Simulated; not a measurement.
# Which functional gave which column?

InP in space group F-43m was relaxed by PAW and its elastic moduli (Hill averages, relaxed ions; θ_D from sound speeds over directions) computed by all-electron LAPW, scalar-relativistic, once under each of LDA, PBEsol, r²SCAN.

| quantity | A | B | C |
| --- | --- | --- | --- |
| volume (Å³/atom) | 25.77 | 24.74 | 25.39 |
| cell | a = 5.907 Å | a = 5.827 Å | a = 5.879 Å |
| B | 68.2 GPa | 71.3 GPa | 66.7 GPa |
| G | 34.4 GPa | 34.1 GPa | 32.4 GPa |
| C11 | 98.0 GPa | 101 GPa | 94.8 GPa |
| C44 | 45.9 GPa | 45.5 GPa | 43.2 GPa |
| ν | 0.284 | 0.294 | 0.291 |
| θ_D | 301 K | 298 K | 292 K |

Problem. Which column belongs to which functional?

Solution. A is r²SCAN, B is LDA, C is PBEsol. The volumes rise from LDA over PBEsol to r²SCAN here. LDA's overbinding makes it the smallest as a rule; the order of the other two is common but has exceptions.

Settings: (A) k mesh 8×8×8, strains of ±0.005, fixed occupations, basis error target 1 meV/atom. (B) k mesh 6×6×6, strains of ±0.008, fixed occupations, basis error target 0.5 meV/atom. (C) k mesh 8×8×8, strains of ±0.005, fixed occupations, basis error target 1 meV/atom.

Caveats: constants at zero field, no piezoelectric stiffening.

Wall-clock times with 2 atoms in the input: LDA elastic-constant run, 4.3 min; PBEsol elastic-constant run, 7.5 min; r2SCAN elastic-constant run, 10 min. They ran on one thread of Arm Neoverse V1. This isn't a like-for-like benchmark. The hosts were shared, and the program was a development build.
